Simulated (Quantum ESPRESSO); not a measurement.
WN2 under changes of volume

One of the cells (9.578 Å³/atom); the others are scaled copies at fixed shape and fractional positions:

```
W N
1.0
     2.91641    0.00000    0.00000
    -1.45821    2.52569    0.00000
     0.00000    0.00000    3.90111
W N
1 2
Cartesian
  1.4582 0.8419 1.9506
  0.0000 0.0000 0.7090
  0.0000 0.0000 3.1921
```

The cell comes from a database or a generator and needn't be the stable form of this composition.

```yaml
Program: Quantum ESPRESSO 7.5
Functional: PBE
Potentials_or_basis: SSSP 1.3 efficiency PBE
Cutoff: 816 eV
Density_cutoff: 6531 eV
k_mesh: 10 × 10 × 7
Occupations: fermi-dirac, width 0.05 eV
Spin: no spin polarisation
```

| volume (Å³/atom) | energy over the lowest point (meV/atom) | pressure (GPa) | gap on the mesh (eV) | largest force (eV/Å) |
| --- | --- | --- | --- | --- |
| 9.004 | 60.75 | 30.7 | 1.72 | 0.471 |
| 9.195 | 29.68 | 20.7 | 1.69 | 0.358 |
| 9.387 | 9.94 | 11.7 | 1.65 | 0.254 |
| 9.578 | 0.39 | 3.6 | 1.58 | 0.158 |
| 9.770 | 0.00 | -3.6 | 1.50 | 0.069 |
| 9.962 | ? | ? | ? | ? |
| 10.153 | 23.01 | -15.9 | 1.37 | 0.090 |

Question: What does the run at 9.962 Å³/atom give?

Answer: Energy over the lowest point 7.81 meV/atom; pressure -10.1 GPa; gap on the mesh 1.44 eV; largest force 0.013 eV/Å.

Worked out: A Birch-Murnaghan fit of order 3 (a polynomial in V^(-2/3)) to the other rows has its minimum at 9.68 Å³/atom with B0 = V·E''(V) = 364 GPa and B' = 4.5 at fixed shape and positions, which overstates the stiffness. It gives 7.86 meV/atom at 9.962 Å³/atom, against the run's 7.81, and -dE/dV = -9.8 GPa, against -10.1. A parabola through the other rows of the gap, of slope -3.93 eV per unit of ln V there, gives 1.44 eV, against the run's 1.44.

Energies are extrapolated to zero smearing.

Caveats: spin-orbit coupling is left out, which moves the levels of the heavy elements; an odd mesh through Γ misses points on the zone boundary, where band edges often lie.

Time and hardware: 7 timed runs behind this (PBE single point; inputs of 3 atoms) needed 31 to 38 s of wall time each (median 34 s), on one thread of Arm Neoverse V1. Launch command: `OMP_NUM_THREADS=1 pw.x -in pw.in > pw.out`. The hosts were shared, so the times are rough.
